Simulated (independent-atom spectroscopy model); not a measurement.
Microprobe k-ratios of Sc₂SO₂

Material: Sc₂SO₂, density 3.808 g/cm³ (from a cell in the Crystallography Open Database). k-ratios are calculated against notional pure-element standards by Monte Carlo with 8000 tracks; absorption is included, secondary fluorescence is not, and H to Be give no line. Absorption of lines under 1 keV comes from tables that are poor there, so their k-ratios are uncertain by tens of per cent; lines near an edge of the matrix are ill-defined too.

Beam 25 keV at normal incidence, take-off angle 40°.

```csv
line,mass share (%),k-ratio,k / mass fraction,escaping fraction,mean depth (nm)
Sc Kα,58.4,0.522,0.89,0.87,1100
S Kα,20.8,0.184,0.88,0.73,1200
O Kα,20.8,0.0178,0.09,0.03,1300
```

Run: 1.3 s of CPU time on 1 thread of Intel(R) Xeon(R) Processor @ 2.60GHz (shared host), peak memory 0.87 GiB. The time includes the standards where they had not yet been cached.
